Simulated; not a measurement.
Mg2NCl in 4 trial structures

Mg2NCl was placed in 4 structures, taken from a database of computed structures, borrowed from other compounds or built from prototypes, and relaxed with PBEsol and then r2SCAN+rVV10, symmetry kept. Energies are static, from a final single point; gaps are the least over its mesh and special points. Computed values for non-magnetic cells; some structures come from databases, others from prototypes and may be hypothetical.

| start | ends in | volume (Å³/atom) | energy, r2SCAN+rVV10 (meV/atom) | gap, r2SCAN+rVV10 (eV) | shaken (PBEsol) |
| --- | --- | --- | --- | --- | --- |
| Cd2TeSe type (No. 156) | P3m1 | 17.77 | 329 | 1.02 | returns (8 atoms) |
| In2AsP type (No. 115) | P-4m2 | 17.35 | 171 | 1.91 | returns (8 atoms) |
| database cell R-3m (4 atoms) | R-3m | 13.81 | 0 | 3.14 | returns (8 atoms) |
| Na2CuP type (No. 63) | Cmcm | 23.86 | 526 | 0.95 | falls 491 meV |

Energies count from the lowest cell; the last column tells what a randomly displaced small cell does when relaxed without symmetry, which tests only the distortions that fit it.

Of the symmetric cells the lowest is the one started from database cell R-3m (4 atoms), which ends in R-3m (No. 166), 171 meV an atom below the next (In2AsP type (No. 115)). With PBEsol some shaken cells land within 15 meV an atom of the lowest symmetric one. Other structures, not tried here, could lie lower.

The cells shaken are PBEsol's, whose volumes can differ from those tabled by ten per cent. The falls are PBEsol's, in meV an atom on the shaken cell's own mesh; a cell that falls isn't a minimum, and its place in the table may change once it distorts.

The cells in order of energy (the first three):
- database cell R-3m (4 atoms): R-3m, 13.81 Å³ an atom. Mg has 3 N at 2.14 Å and 3 Cl at 2.72 Å; N has 6 Mg at 2.14 Å; Cl has 6 Mg at 2.72 Å.
- In2AsP type (No. 115): P-4m2, 17.35 Å³ an atom. Mg is surrounded by 2 N at 2.00 Å and 2 Cl at 2.55 Å; Cl is surrounded by 4 Mg at 2.55 Å; N is surrounded by 4 Mg at 2.00 Å.
- Cd2TeSe type (No. 156): P3m1, 17.77 Å³ an atom. Mg has 3 N at 2.07 Å; Mg has 1 N at 1.91 Å and 3 Cl at 2.48 Å; N has 4 Mg at 1.91–2.07 Å; Cl has 3 Mg at 2.48 Å.

The lowest symmetric cell:
```xyz
4
Lattice="1.6424 0.9483 5.9131 -1.6424 0.9483 5.9131 0.0000 -1.8965 5.9131" Properties=species:S:1:pos:R:3 pbc="T T T"
Mg    0.0000    0.0000    3.9578
Mg    0.0000    0.0000   13.7816
N     0.0000    0.0000    8.8697
Cl    0.0000    0.0000    0.0000
```

Wall time of the runs: r2SCAN+rVV10 single point (4 runs, 4 to 8 atoms), 11 to 21 s each on 2 threads; r2SCAN+rVV10 relaxation (4 runs, 4 to 8 atoms), 26 to 84 s each on 2 threads; PBEsol relaxation (8 runs, 4 to 16 atoms), 11 s to 7.2 min each on 2 threads, plus one NVIDIA H100 GPU for one of the runs. They ran on 2 threads of various AMD EPYC, Arm Neoverse and Intel Xeon processors, plus one NVIDIA H100 GPU for one of the runs. The times give a sense of scale, and aren't a controlled comparison. The hosts were shared, so the times are rough. The program was a development build.
